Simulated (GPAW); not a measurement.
## Ti: equation of state with r2SCAN

Ti:

```
Ti
1.0
    -1.64100    1.64100    1.64100
     1.64100   -1.64100    1.64100
     1.64100    1.64100   -1.64100
Ti
1
Direct
  0.00000 0.00000 0.00000
```

This isn't the form of Ti at room conditions, which is hcp.

| Property | Result |
| --- | --- |
| Program | GPAW 26.7.0 |
| Task | equation of state |
| Functional | r2SCAN |
| Potentials or basis | GPAW PAW data sets (gpaw-data 1.2.1) |
| Cutoff | 600 eV |
| Basis | pw |
| k mesh | 11 × 11 × 11 |
| Occupations | fermi-dirac, width 0.05 eV |
| Spin | no spin polarisation |

The equilibrium volume is 17.32 Å³/atom (rough: see the caveat) and the bulk modulus is 108 GPa (rough).

Energy against volume, from the lowest point:
```csv
volume (Å³/atom),energy (meV/atom)
16.616,9.59
16.969,2.10
17.323,0.00
17.676,1.89
18.030,9.31
18.383,20.94
18.737,36.49
```

Wall time 2.9 min on 1 thread of Arm Neoverse V2, with other jobs on the host, peak memory 0.63 GiB.

Caveat: the fit is doubtful: noisy points or a state that changes with volume; the PAW data sets were made with another functional, which shifts forces and pressure a little.
